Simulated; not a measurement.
Runs of the program on InAs. Symmetry: P6_3mc, No. 186, hexagonal system. The conventional cell has a = 4.311 Å, b = 4.311 Å, c = 7.089 Å, α = 90.00°, β = 90.00°, γ = 120.00°. In (site symmetry 3m) is surrounded by 4 As at 2.64 to 2.65 Å. As (site symmetry 3m) is surrounded by 4 In at 2.64 to 2.65 Å. Measurements of this composition are mostly on another form, of space group No. 216.

```csv
task,level,cutoff (eV),points for each segment of the path,gap on the mesh (eV),pressure (GPa),V0 of scaled cells (Å³/atom),B0 (GPa)
equation of state,LDA,420,-,-,-,(b),60
equation of state,PBEsol,420,-,-,-,(a),55
single point,PBEsol,420,-,none,-0.6,-,-
band structure,r2SCAN,500,14,0.13,-0.1,-,-
equation of state,r2SCAN,500,-,-,-,(c),57
```

Alike in all rows: potentials or basis built-in PAW; no spin polarisation; cell as given; k mesh 7 × 7 × 4; smearing fermi-dirac 0.05 eV.

Question: Fill in the values left out.

Answer: (a) 28.19; (b) 27.35; (c) 28.50.

Caveats: the cell was scaled at fixed shape and fractional positions, which overstates the stiffness of a crystal with free parameters, most of all of layers and chains (some runs); the PAW data sets come from PBE, with cores solved anew for the run's functional, which leaves a small shift of forces and pressure (some runs); this crystal is a semiconductor, whose small gap the functional closes, so the metal is an error of the method (some runs); spin-orbit coupling is left out, which moves the levels of the heavy elements (some runs); the PAW data sets were made with another functional, which shifts forces and pressure a little (some runs).

A k mesh can miss the band edges, and the runs leave out spin-orbit coupling on As, In.

A gap of «none» marks a metal or a gap under the smearing width.

Wall time of the runs with 4 atoms in the input: PBEsol single point, 7.8 s; LDA equation of state, 40 s; PBEsol equation of state, 57 s; r2SCAN band structure, 60 s; r2SCAN equation of state, 87 s. They ran on one thread of Intel Xeon at 2.3 GHz. Each time covers all that its run computed. The hosts were shared, and the program was a development build.
